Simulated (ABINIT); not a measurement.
Wanted: the native input for an ABINIT 10.8.3 (patched build) run.

```yaml
Task: equation of state
Functional: PBE
Potentials_or_basis: SG15 NC PBE v1.2
Cutoff: 1088 eV
k_mesh: 10 × 10 × 10
Occupations: fermi-dirac, width 0.05 eV
Spin: no spin polarisation
```

The system is SiC (Moissanite 3C).

```
Si C
1.0
     0.00000    2.17900    2.17900
     2.17900    0.00000    2.17900
     2.17900    2.17900    0.00000
Si C
1 1
Cartesian
  0.0000 0.0000 0.0000
  3.2685 3.2685 3.2685
```

The input as run:

run.abi

```
# Datasets: one volume each
ndtset 7
getwfk -1
scalecart1 3*0.9795861087
scalecart2 3*0.9864848297
scalecart3 3*0.9932883884
scalecart4 3*1.0000000000
scalecart5 3*1.0066227096
scalecart6 3*1.0131594038
scalecart7 3*1.0196128224

# Pseudopotentials
pp_dirpath "./"
pseudos "Si_ONCV_PBE-1.2.upf, C_ONCV_PBE-1.2.upf"

# Structure
acell 3.0815713524 3.0815713524 3.0815713524 Angstrom
rprim
     0.0000000000     0.7071067812     0.7071067812
     0.7071067812     0.0000000000     0.7071067812
     0.7071067812     0.7071067812     0.0000000000
ntypat 2
znucl 14 6
natom 2
typat 1 2
xred
     0.0000000000     0.0000000000     0.0000000000
     0.7500000000     0.7500000000     0.7500000000

# Plane-wave basis
ecut 1088.455450 eV

# k points
kptopt 1
ngkpt 10 10 10
nshiftk 1
shiftk 0.0 0.0 0.0

# Exchange and correlation
ixc 11

# Bands and occupations
nband 8
occopt 3
tsmear 0.05 eV

# SCF cycle
nstep 100
tolvrs 1.0e-10

# Output
iomode 3
prtwf 1
prtden 0
prteig 0
prtebands 0
enunit 2
```

Potentials or basis: SG15 NC PBE v1.2.

Run with:

```bash
$ abinit run.abi > log 2>&1
```

Results of the run:

```yaml
Equilibrium_volume: 10.51 Å³/atom
Bulk_modulus: 211 GPa
Pressure_derivative_of_the_bulk_modulus: 3.9
```

Caveat: pressures at fixed basis lie under the slope of the energies.

It took 100 s on 1 thread of Arm Neoverse V1, on a shared host, peak memory 0.1 GiB.
